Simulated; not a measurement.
Runs of the program on AlCu3. Symmetry: Fm-3m, No. 225, cubic system. The conventional cell has a = 5.776 Å, b = 5.776 Å, c = 5.776 Å, α = 90.00°, β = 90.00°, γ = 90.00°. Around Cu (site symmetry -43m) lie 4 Al at 2.50 Å and 4 Cu at 2.50 Å. Around Cu (site symmetry m-3m) lie 8 Cu at 2.50 Å. Al (site symmetry m-3m) has 8 Cu at 2.50 Å as nearest neighbours. The cell comes from a database or a generator and needn't be the stable form of this composition.

| task | level | cutoff (eV) | pressure (GPa) | V0 of scaled cells (Å³/atom) | B0 (GPa) |
| --- | --- | --- | --- | --- | --- |
| equation of state | LDA | - | - | (a) | 167 |
| band structure | r2SCAN | 287 | 0.3 | - | - |
| band structure | PBEsol | 287 | (b) | - | - |
| band structure | LDA | 287 | -6.2 | - | - |
| equation of state | r2SCAN | - | - | 12.07 | 150 |

Alike in all rows: potentials or basis all-electron LAPW, scalar-relativistic; no spin polarisation; cell as given; k mesh 8 × 8 × 8; smearing fermi-dirac 0.05 eV; basis error allowed 0.002 eV/atom.

Problem. Fill in the values left out.

Solution. (a) 11.56; (b) -0.8.

Not every run made on this cell is shown here.

Wall-clock times with 4 atoms in the input: LDA band structure, 21 s; PBEsol band structure, 22 s; r2SCAN band structure, 24 s; LDA equation of state, 73 s; r2SCAN equation of state, 87 s. They ran on 2 threads of Arm Neoverse V2 or Intel Xeon Platinum 8259CL (Skylake/Cascade Lake). This isn't a like-for-like benchmark. The hosts were shared, and the program was a development build.
